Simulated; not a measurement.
# CsCl: response to a shear that moves c along a

The task here is to estimate one member of a computed series from the others.

Program: an electronic-structure code. Level of theory: DFT PBEsol, scalar-relativistic, plane waves, PAW. These are calculated values, not measurements.

## The structure to begin with

Symmetry: Fm-3m, No. 225, cubic system. The conventional cell has a = 6.898 Å, b = 6.898 Å, c = 6.898 Å, α = 90.00°, β = 90.00°, γ = 90.00°. Cs (site symmetry m-3m) is surrounded by 6 Cl at 3.45 Å. Cl (site symmetry m-3m) is surrounded by 6 Cs at 3.45 Å.

Coordinates:

```
CELL_PARAMETERS angstrom
3.44909 3.44909 0.00000
-3.44909 3.44909 0.00000
0.00000 0.00000 6.89818
ATOMIC_POSITIONS crystal
Cs 0.00000 0.00000 0.00000
Cs 0.50000 0.50000 0.50000
Cl 0.50000 0.50000 0.00000
Cl 0.00000 0.00000 0.50000
```

It goes back to an entry of the Materials Project, which need not be the stable form.

The unstrained cell comes from an earlier run at this level (4 atoms, E(σ→0) -13301.0947 eV, gap 4.89 eV over the zone).

Set-up of the first run:

File input.yaml:

```yaml
crystal:
  lattice:
    - [3.4490888557, 3.4490888557, 0.0]
    - [-3.4490888557, 3.4490888557, 0.0]
    - [0.0975549647, 0.0975549647, 6.8981777113]
  atoms:
    - { symbol: Cs, position: [0.0, 0.0, 0.0] }
    - { symbol: Cs, position: [0.5, 0.5, 0.5] }
    - { symbol: Cl, position: [0.5, 0.5, 0.0] }
    - { symbol: Cl, position: [0.0, 0.0, 0.5] }
basis:
  ecutwfc: 420
kpoints:
  mp_grid: { grid: [6, 6, 4] }
hamiltonian:
  xc: pbesol
scf:
  occupations: { method: gaussian, width: 0.02 }
output:
  forces: true
  stress: true
  eigenvalues: true
```

The run is started by

```console
$ dft run input.yaml --threads 1 --pin off --max-ram 1331MiB --backend cpu --events-out ev --progress --plain --runs-dir out
```

Steps of the session up to this table: At +2.0 %; Band edges over the zone at +2.0 %; At +4.0 %; Seeking the band edges at +4.0 %; At +6.0 %; Seeking the band edges at +6.0 %; The cell strained by +8.0 %; Band edges over the zone at +8.0 %; At +12.0 %; Band edges over the zone at +12.0 %.

One table of the session follows, with a row left open; its other results are not shown here.

It belongs to the step «Energy, stress and gap against strain». Lengths are those of the vectors of the cell that was run; stresses in GPa:

| strain (%) | ΔE (meV/atom) | c (Å) | gap (eV) |
| --- | --- | --- | --- |
| +0.0 | 0.0 | 6.898 | 4.89 |
| +2.0 | 0.2 | 6.900 | 4.89 |
| +4.0 | 0.8 | 6.904 | 4.88 |
| +6.0 | ? | ? | ? |
| +8.0 | 3.1 | 6.920 | 4.86 |
| +12.0 | 7.0 | 6.948 | 4.83 |

Estimate the missing values for strain (%) = +6.0.

Worked estimate for «ΔE (meV/atom)». A straight line through the neighbours (4.0, 0.8) and (8.0, 3.1) gives 0.8 + (3.1 − 0.8) × (6.0 − 4.0) / (8.0 − 4.0) = 1.9; a parabola fitted to 4 rows on both sides gives 1.8.

The run gave: ΔE (meV/atom): 1.7; c (Å): 6.911; gap (eV): 4.87. In «ΔE (meV/atom)» the line misses by +0.2 and the parabola by +0.1.

ΔE is over the unstrained cell. Stress in GPa, positive in compression, on the Cartesian axes of the input. Gaps are Kohn-Sham gaps over the whole zone.

Cost: 13 timed runs behind this (inputs of 2 to 4 atoms) took 3.6 to 22 s of wall time each (median 9.2 s), on one thread (processor not recorded). Among them: PBEsol single point (6 runs, 4 atoms), 3.6 to 6.9 s each; PBEsol cell relaxation (2 atoms), 9.2 s. Each time covers all that its run computed. The program was a development build.
